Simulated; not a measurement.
CuPd (Skaergaardite): the effect of functional

The system is CuPd (Skaergaardite).

```
Pd Cu
1.0
     3.04660    0.00000    0.00000
     0.00000    3.04660    0.00000
     0.00000    0.00000    3.04660
Pd Cu
1 1
Direct
  0.50000 0.50000 0.50000
  0.00000 0.00000 0.00000
```

The cell isn't the ideal one: volume scaled by 1.06.

Alike in all runs:

* Program: an electronic-structure code
* Task: single point
* Potentials or basis: built-in PAW
* k mesh: 9 × 9 × 9
* Occupations: fermi-dirac, width 0.05 eV
* Spin: no spin polarisation

| functional | cutoff | pressure (GPa) |
| --- | --- | --- |
| LDA | 420 eV (not typed: the program's choice for these potentials) | ? |
| PBEsol | 420 eV (not typed: the program's choice for these potentials) | -12.5 |
| r2SCAN | 500 eV (not typed: the program's choice for these potentials) | -9.5 |

Question: What does the run with functional LDA give?

Answer: Pressure -17.8 GPa.

Caveats: the PAW data sets come from PBE, with cores solved anew for the run's functional, which leaves a small shift of forces and pressure.

Wall-clock times with 2 atoms in the input: PBEsol single point, 3.6 s; LDA single point, 3.7 s; r2SCAN single point, 10 s. They ran on 2 threads of Intel Xeon at 2.5 GHz (Skylake/Cascade Lake). This isn't a like-for-like benchmark. The hosts were shared with other jobs. The program was a development build.
